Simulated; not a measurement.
Ga2BiAs under changes of volume

One of the cells (28.411 Å³/atom); the others are scaled copies at fixed shape and fractional positions:

```
Bi As Ga
1.0
     4.30014    0.00000    0.00000
     0.00000    4.30014    0.00000
     0.00000    0.00000    6.14586
Bi As Ga
1 1 2
Direct
  0.00000 0.00000 0.00000
  0.50000 0.50000 0.50000
  0.00000 0.50000 0.27426
  0.50000 0.00000 0.72574
```

The cell comes from a database or a generator and needn't be the stable form of this composition.

* Program: an electronic-structure code
* Functional: PBE
* Potentials or basis: built-in PAW
* Cutoff: 420 eV (not typed: the program's choice for these potentials)
* k mesh: 6 × 6 × 5
* Occupations: fermi-dirac, width 0.05 eV
* Spin: no spin polarisation

| volume (Å³/atom) | energy over the lowest point (meV/atom) | pressure (GPa) | largest force (eV/Å) |
| --- | --- | --- | --- |
| 26.706 | 15.67 | 3.2 | 0.068 |
| 27.275 | 6.58 | 2.0 | 0.051 |
| 27.843 | 1.50 | 0.9 | 0.035 |
| 28.411 | 0.00 | 0.0 | 0.023 |
| 28.979 | ? | ? | ? |
| 29.548 | 6.20 | -1.6 | 0.002 |
| 30.116 | 13.25 | -2.3 | 0.006 |

Question: What does the run at 28.979 Å³/atom give?

Answer: Energy over the lowest point 1.68 meV/atom; pressure -0.9 GPa; largest force 0.011 eV/Å.

Worked out: A Birch-Murnaghan fit of order 3 (a polynomial in V^(-2/3)) to the other rows has its minimum at 28.39 Å³/atom with B0 = V·E''(V) = 45 GPa and B' = 4.7 at fixed shape and positions, which overstates the stiffness. It gives 1.67 meV/atom at 28.979 Å³/atom, against the run's 1.68, and -dE/dV = -0.9 GPa, against -0.9.

Energies are extrapolated to zero smearing.

Time and hardware: 7 timed runs behind this (PBE single point; inputs of 4 atoms) took 5 to 7.2 s of wall time each (median 5.2 s), on 2 threads of Arm Neoverse V2. Launch command: `dft run input.yaml --threads 2 --pin off --max-ram 5120MiB --backend cpu --events-out ev --progress --plain --runs-dir out`. The hosts were shared, and the program was a development build.
